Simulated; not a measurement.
ThCu2P2:

```
Th Cu P
1.0
     4.02800    0.00000    0.00000
    -2.01400    3.48835    0.00000
     0.00000    0.00000    6.46900
Th Cu P
1 2 2
Cartesian
  0.0000 0.0000 0.0000
  2.0140 1.1628 2.3482
  0.0000 2.3256 4.1208
  2.0140 1.1628 4.7579
  0.0000 2.3256 1.7111
```

Program: an electronic-structure code. Alike in all runs: potentials or basis built-in PAW; cell as given; cutoff (eV) 420.

Task: Order these runs on this cell by their pressure, lowest first.
A. level B3LYP5+D4; spin off; k mesh 4 × 4 × 2; smearing fermi-dirac 0.025 eV; other keys scf.lower_state_search = standard; mesh quality coarse
B. level PBE; spin off; k mesh 8 × 8 × 4; smearing fermi-dirac 0.05 eV; mesh quality not flagged
C. level LDA; spin SOC, no magnetisation; k mesh 8 × 8 × 4; smearing gaussian 0.15 eV; other keys hamiltonian.xc = lda; accuracy = high; mesh quality not flagged

Result: C (-7.0 GPa), A (-1.4 GPa), B (0.3 GPa).

Caveats: some runs use coarse meshes; the PAW data sets come from PBE, with cores solved anew for the run's functional, which leaves a small shift of forces and pressure (some runs); the magnetic or orbital state may not be the lowest (some runs); the thresholds are loose for stress (some runs).

Time and hardware: 3 timed runs behind this (inputs of 5 atoms) needed 3.5 to 37 s of wall time each, on 2 threads of Arm Neoverse V2. Among them: PBE single point, 3.5 s; LDA single point with spin-orbit coupling, 37 s. The times give a sense of scale, and aren't a controlled comparison. The hosts were shared with other jobs. The program was a development build.
